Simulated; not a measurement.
# In2Au under strain

Theory: DFT PBEsol, scalar-relativistic, plane waves, PAW. Settings: 420 eV cutoff, 8×8×6 k-mesh, Gaussian smearing of 0.10 eV, no spin polarisation.

Reference structure (relaxed):

```
CELL_PARAMETERS angstrom
3.26999 3.26999 0.00000
-3.26999 3.26999 0.00000
0.00000 0.00000 6.53998
ATOMIC_POSITIONS crystal
In 0.00000 0.50000 0.75000
In 0.50000 0.00000 0.75000
In 0.50000 0.00000 0.25000
In 0.00000 0.50000 0.25000
Au 0.00000 0.00000 0.00000
Au 0.50000 0.50000 0.50000
```

Deformation: c alone is stretched, the rest of the cell is held and the atoms relax, all within the symmetry that the strain leaves. Energies are extrapolated to zero smearing. Stress is positive in compression, on the Cartesian axes of the cell above. On this cell's mesh the reference holds a stress of up to 0.25 GPa.

Spin–orbit coupling is left out, which can shift energies with elements as heavy as these.

Strains computed: -6.0, -4.0, -2.0, +2.0, +4.0, +6.0 %.

(1) At which strain does the energy stand 26.6 meV/atom over the relaxed crystal with σxx = -2.45, σyy = -2.45, σzz = -5.28 GPa?

Answers

(1) +6.0 %.

Time and hardware: 7 of the runs behind this (PBEsol single point; inputs of 6 atoms) took 21 to 52 s of wall time each (median 45 s), on one thread (processor not recorded). The program was a development build.
